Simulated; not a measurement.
A plane-wave DFT run (scalar-relativistic PAW potentials unless the input names others): input and command.

```yaml
crystal:
  lattice:
    - [0.0, 2.7103819088, 2.7103819088]
    - [2.7103819088, 0.0, 2.7103819088]
    - [2.7103819088, 2.7103819088, 0.0]
  atoms:
    - { symbol: Ca, position: [0.0, 0.0, 0.0] }
    - { symbol: F, position: [0.25, 0.25, 0.25] }
    - { symbol: F, position: [0.75, 0.75, 0.75] }
basis:
  ecutwfc: 420
kpoints:
  mp_grid: { grid: [8, 8, 8] }
hamiltonian:
  xc: pbesol
  pseudopotentials: { kind: nc }
scf:
  occupations: { method: gaussian, width: 0.02 }
  max_iter: 60
output:
  forces: true
  eigenvalues: true
  stress: true
magnetization:
  spin_polarized: true
  spin_orbit: true
```

```bash
dft run input.yaml --threads 4 --pin off --max-ram 11264MiB --backend cpu --events-out ev --progress --plain --runs-dir out
```

Question: What will the program do with this input?

Answer: The program refuses it, because of spin-orbit coupling on scalar files and without noncollinear: true (magnetization: not typed → {"spin_polarized": true, "spin_orbit": true}; hamiltonian.pseudopotentials: not typed → {"kind": "nc"}). Without those keys it is accepted.

Abridged log:
```
Error: 2 input errors — fix all and re-run
  1. inconsistent input (magnetization.spin_orbit, magnetization.noncollinear): true requires noncollinear: true — spin–orbit coupling acts on 2-spinor wavefunctions; set both flags
  2. inconsistent input (magnetization.spin_orbit, hamiltonian.pseudopotentials.kind): true requires a fully-relativistic hamiltonian.pseudopotentials.kind (nc_fr or paw_fr), or kind: all_electron without datasets and paw, which then solves Dirac's equation on LAPW. paw_fr resolves this project's PAW files (source: dft) by j as it reads them
```